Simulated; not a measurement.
Runs of the program on MnNi3. It takes space group Pm-3m (No. 221, cubic). Conventional cell: a = 3.593 Å, b = 3.593 Å, c = 3.593 Å, α = 90.00°, β = 90.00°, γ = 90.00°. Ni (site symmetry 4/mmm) has 8 Ni at 2.54 Å and 4 Mn at 2.54 Å as nearest neighbours. Mn (site symmetry m-3m) has 12 Ni at 2.54 Å as nearest neighbours.

| task | spin | fixed moment (μB) | cell | k mesh | target pressure (GPa) | gap on the mesh (eV) | pressure (GPa) | moment (μB) |
| --- | --- | --- | --- | --- | --- | --- | --- | --- |
| relaxation of cell and atoms | collinear, ferromagnetic start | - | relaxed to 30 GPa | 7 × 7 × 7 | 30 | none | 30.0 | (b) |
| single point | collinear, program default start | 0.0 | as given | 6 × 6 × 6 | - | - | (a) | 0.00 |
| relaxation of cell and atoms | collinear, ferromagnetic start | - | relaxed to 5 GPa | 7 × 7 × 7 | 5 | none | 5.0 | 4.71 |
| single point | collinear, ferromagnetic start | 3.5 | as given | 6 × 6 × 6 | - | - | -5.8 | 3.50 |
| single point | collinear, ferromagnetic start | 5.2 | as given | 6 × 6 × 6 | - | - | -3.0 | 5.20 |
| single point | collinear, ferromagnetic start | 10.5 | as given | 6 × 6 × 6 | - | - | 31.6 | 10.50 |
| single point | collinear, ferromagnetic start | 1.8 | as given | 6 × 6 × 6 | - | - | -8.7 | 1.80 |
| single point | collinear, ferromagnetic start | 8.8 | as given | 6 × 6 × 6 | - | - | 16.7 | 8.80 |

Alike in all rows: level PBE; potentials or basis built-in PAW; cutoff (eV) 420; smearing fermi-dirac 0.05 eV.

Problem. Fill in the values left out.

Solution. (a) -13.3; (b) 4.29.

Caveats: the total moment is fixed, so each spin has its own Fermi level (some runs); the thresholds are loose for stress (some runs); the plane-wave basis is chosen anew once the cell has moved, so the energies of steps on either side of that aren't comparable (some runs); the pressure on the cell as given is tens of GPa (some runs).

A gap of «none» marks a metal or a gap under the smearing width.

Wall-clock times with 4 atoms in the input: PBE single point (6 runs), 3.1 to 5.7 s each; PBE cell relaxation (2 runs), 22 to 24 s each. They ran on 2 threads of Arm Neoverse V1. Launch command: `dft run input.yaml --threads 2 --pin off --max-ram 5632MiB --backend cpu --events-out ev --progress --plain --runs-dir out`. This isn't a like-for-like benchmark. The hosts were shared with other jobs. The program was a development build.
